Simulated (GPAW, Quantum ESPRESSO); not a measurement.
Given: the input of a run of GPAW 26.7.0 (ASE script) on CrB2. Atoms were shifted at random by some hundredths of an Å from the given cell, which wasn't relaxed again for these runs. 

run.py

```python
from ase import Atoms
from ase.dft.bandgap import bandgap
from ase.io import write
from ase.units import GPa
from gpaw import GPAW, PW, setup_paths

setup_paths.insert(0, '.')

atoms = Atoms(['Cr', 'B', 'B'],
              cell=[[2.97, 0.0, 0.0],
                    [-1.485, 2.5720954492, 0.0],
                    [0.0, 0.0, 3.07]],
              scaled_positions=[[0.009856, 0.0203, 0.002822],
                                [0.667414, 0.341165, 0.484862],
                                [0.333107, 0.65366, 0.513822]],
              pbc=True)
atoms.set_initial_magnetic_moments([3.0, 0.0, 0.0])

calc = GPAW(mode=PW(800),
            xc='PBEsol',
            kpts={'size': (10, 10, 9), 'gamma': True},
            occupations={'name': 'fermi-dirac', 'width': 0.05},
            nbands=16,
            convergence={'density': 1e-05, 'energy': 1e-05},
            maxiter=150,
            txt='gpaw.txt')
atoms.calc = calc
energy = atoms.get_potential_energy()
forces = atoms.get_forces()
stress = atoms.get_stress()
calc.write('gs.gpw')
write('result.traj', atoms)
print(f'Energy: {energy:.6f} eV')
print('Forces (eV/A):')
print(forces.round(4))
print('Stress (GPa):', (stress / GPa).round(3))
print('Moments:', calc.get_magnetic_moments().round(3))
print('Fermi level:', round(calc.get_fermi_level(), 4), 'eV')
print(f'Gap: {bandgap(calc)[0]:.4f} eV, direct: {bandgap(calc, direct=True)[0]:.4f} eV')
```

Potentials or basis: PAW data sets generated in the run's folder for this functional, pw.

Run with:

```console
$ gpaw-setup -f PBEsol B Cr
$ OMP_NUM_THREADS=1 python run.py
```

What does the same run look like in Quantum ESPRESSO 7.5? Potentials or basis there: GBRV 1.5 PBEsol, cutoff 612 eV.

As run (cutoffs and basis follow the program's own potentials, and thresholds, step limits or extra output files can differ):

Contents of pw.in:

```
&CONTROL
  calculation = 'scf'
  prefix = 'pwscf'
  outdir = './tmp'
  pseudo_dir = './pseudo'
  tprnfor = .true.
  tstress = .true.
  disk_io = 'nowf'
/
&SYSTEM
  ibrav = 0
  nat = 3
  ntyp = 2
  ecutwfc = 45
  ecutrho = 360
  nbnd = 19
  occupations = 'smearing'
  smearing = 'fd'
  degauss = 0.00367493
  nspin = 2
  starting_magnetization(1) = 0.2143
  starting_magnetization(2) = 0
/
&ELECTRONS
  conv_thr = 6d-10
  electron_maxstep = 120
  mixing_beta = 0.3
/
ATOMIC_SPECIES
Cr    51.9961 cr_pbesol_v1.5.uspp.F.UPF
B     10.8100 b_pbesol_v1.4.uspp.F.UPF
CELL_PARAMETERS angstrom
   2.9700000000    0.0000000000    0.0000000000
  -1.4850000000    2.5720954492    0.0000000000
   0.0000000000    0.0000000000    3.0700000000
ATOMIC_POSITIONS crystal
Cr     0.0098560000    0.0203000000    0.0028220000
B      0.6674140000    0.3411650000    0.4848620000
B      0.3331070000    0.6536600000    0.5138220000
K_POINTS automatic
10 10 9 0 0 0
```

Potentials or basis: GBRV 1.5 PBEsol.

The run is started by

```sh
$ OMP_NUM_THREADS=1 mpirun -n 2 pw.x -nk 2 -in pw.in > pw.out
```

Both were run:

|  | GPAW | Quantum ESPRESSO |
| --- | --- | --- |
| Pressure | -8.8 GPa | -10.1 GPa |
| Largest force | 1.323 eV/Å | 1.305 eV/Å |
| Net moment | 1.20 μB per cell | 1.18 μB per cell |
| Energy over the undisturbed cell | 22.3 meV/atom | 21.9 meV/atom |

The potentials hold 12 and 20 valence electrons a cell.

The magnetic state is the one that the start led to; the real crystal's order can differ.

Pressure is positive in compression.

Wall time with 3 atoms in the input: PBEsol single point in Quantum ESPRESSO, 2 min on 2 MPI ranks of Arm Neoverse V2. Time covers all that its run computed. The hosts were shared, so the times are rough.
